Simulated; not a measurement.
**E(M) for NiBi (Cmcm)**

The geometry is a measured structure from COD, held fixed and not relaxed.

Common settings: PBE, 11×11×9 k mesh, Fermi–Dirac smearing of 0.05 eV. PAW means the program on its default frozen-core files; LAPW is all-electron LAPW. Site moments are integrated in spheres about the atoms, whose radii differ between the methods.

The first input and its command:

```yaml
crystal:
  lattice:
    - [1.69365, -4.70395, 0.0]
    - [1.69365, 4.70395, 0.0]
    - [0.0, 0.0, 3.7587]
  atoms:
    - { symbol: Ni, position: [0.5788, 0.4212, 0.25], spin: 1.5 }
    - { symbol: Ni, position: [0.4212, 0.5788, 0.75], spin: 1.5 }
    - { symbol: Bi, position: [0.8586, 0.1414, 0.25] }
    - { symbol: Bi, position: [0.1414, 0.8586, 0.75] }
magnetization:
  spin_polarized: true
kpoints:
  mp_grid: { grid: [11, 11, 9] }
scf:
  occupations: { method: fermi_dirac, width: 0.05 }
  lower_state_search: "off"
hamiltonian:
  xc: pbe
  pseudopotentials: { kind: paw }
output:
  forces: true
  stress: true
  eigenvalues: true
  populations: true
  dos: { projected: true, de: 0.1, e_range: [-8, 5] }
  write_density: true
  write_potential: true
  elf: true
  volumetric_format: npy
```

Command: `dft run input.yaml --threads 2 --pin off --max-ram 6144MiB --backend cpu --events-out ev --progress --plain --runs-dir out`

The input for «total moment held at 0.4 μB» by PAW differs from it in these lines, output keys apart:

```diff
-    - { symbol: Ni, position: [0.5788, 0.4212, 0.25], spin: 1.5 }
-    - { symbol: Ni, position: [0.4212, 0.5788, 0.75], spin: 1.5 }
+    - { symbol: Ni, position: [0.5788, 0.4212, 0.25], spin: 0.2 }
+    - { symbol: Ni, position: [0.4212, 0.5788, 0.75], spin: 0.2 }
+  initial_magnetization: 0.4
+  spin_locking: { lock_magnetization: hard }
```

The input for «total moment held at 2.4 μB» by LAPW differs from it in these lines, output keys apart:

```diff
-    - { symbol: Ni, position: [0.5788, 0.4212, 0.25], spin: 1.5 }
-    - { symbol: Ni, position: [0.4212, 0.5788, 0.75], spin: 1.5 }
+    - { symbol: Ni, position: [0.5788, 0.4212, 0.25], spin: 1.2 }
+    - { symbol: Ni, position: [0.4212, 0.5788, 0.75], spin: 1.2 }
+  initial_magnetization: 2.4
+  spin_locking: { lock_magnetization: hard }
-  pseudopotentials: { kind: paw }
+  pseudopotentials: { kind: all_electron, lapw: { basis_error: 0.001 } }
```

Each run fixes M = N↑ − N↓ with two Fermi levels; the holding field B = (E_F↑ − E_F↓)/2μB is the slope of the free energy against M over μB. Energies count from each method's free run. The held moment starts spread evenly over Ni1, Ni2.

Does the cell keep a net moment when the moments are free, and how does its energy change with a held moment?

The free run has no net moment (M = 0.00 μB). 
```
M (μB/cell)  ΔF PAW (meV/cell)  ΔF LAPW (meV/cell)  B, PAW (T)  largest site moment, PAW (μB)  pressure, PAW (GPa)
       0.00                0.0                   –           –                           0.00                 42.5
       0.40              +39.4               +39.3       +3250                           0.12                 42.8
       0.80             +153.1                   –       +6550                           0.25                 43.5
       1.20             +337.9                   –       +9429                           0.37                 44.4
       1.80             +742.9                   –      +14039                           0.55                 46.2
       2.40            +1316.5             +1315.7      +18812                           0.72                 48.7
       3.20            +2346.8             +2345.3      +26311                           0.92                 52.6
```

The unpolarised density of states at the Fermi level, averaged over the smearing, is 1.73 states/eV per cell. What Stoner enhancement follows from the smallest held moment?

S = M/(μB·B·N) = 0.40/(0.1881 eV × 1.73/eV) ≈ 1.2, so I·N/2 ≈ 0.19; the Stoner criterion for ferromagnetism asks for 1. On this mesh S is a rough figure.

Separate runs put a uniform field on the spins (g = 2):

```
field (T)  M PAW (μB/cell)  M LAPW (μB/cell)
      200            0.022             0.022
     1000            0.112             0.112
     3000            0.366             0.366
```

This cell lies far from its zero-pressure volume, so the numbers describe the cell as given rather than the relaxed compound. The runs typed with the search for lower states off end where their start leads. Spin–orbit coupling is left out although heavy atoms are present. None of this fixes the real material's magnetic order: only patterns that fit the cell were computed, at zero temperature, with a functional that can overstate moments.

Run times: 19 timed runs behind this (inputs of 4 atoms) needed 14 s to 7.1 min of wall time each (median 43 s), on 2 threads of Intel Xeon Platinum 8259CL (Skylake/Cascade Lake). The hosts were shared, and the program was a development build.
